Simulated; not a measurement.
A run of the program is set up as follows.

The input input.yaml:

```yaml
crystal:
  lattice:
    - [3.8271013967, 0.0, 0.0]
    - [0.0, 3.8271013967, 0.0]
    - [0.0, 0.0, 3.8271013967]
  atoms:
    - { symbol: In, position: [0.0, 0.0, 0.0] }
    - { symbol: Co, position: [0.0, 0.5, 0.5], spin: 2.0 }
    - { symbol: Co, position: [0.5, 0.0, 0.5], spin: -2.0 }
    - { symbol: Co, position: [0.5, 0.5, 0.0], spin: 2.0 }
    - { symbol: "N", position: [0.5, 0.5, 0.5] }
hamiltonian:
  xc: pbesol
  pseudopotentials: { kind: paw }
magnetization:
  spin_polarized: true
kpoints:
  mp_grid: { grid: [5, 5, 5] }
scf:
  occupations: { method: fermi_dirac, width: 0.05 }
output:
  forces: true
  stress: true
  eigenvalues: true
```

Potentials or basis: built-in PAW.

Command:

```console
$ dft run input.yaml --threads 2 --pin off --max-ram 5632MiB --backend cpu --events-out ev --progress --plain --runs-dir out
```

(1) Predict the band gap on the k mesh.

(2) Predict the site moments.

(3) What does it give for the pressure?

## Answers

(1) none (metal or under the smearing width).

(2) In -0.03; Co +0.83; N +0.09 μB.

(3) -6.1 GPa.

Caveat: the pressure holds a Pulay correction of +0.3 GPa for the finite cutoff; the PAW data sets come from PBE, with cores solved anew for the run's functional, which leaves a small shift of forces and pressure; the starting moments weren't kept.

The PBEsol single point behind this (5 atoms in its input) took 13 s of wall time on 2 threads of Arm Neoverse V1, with a peak memory of 0.44 GiB. The host was shared, and the program was a development build.
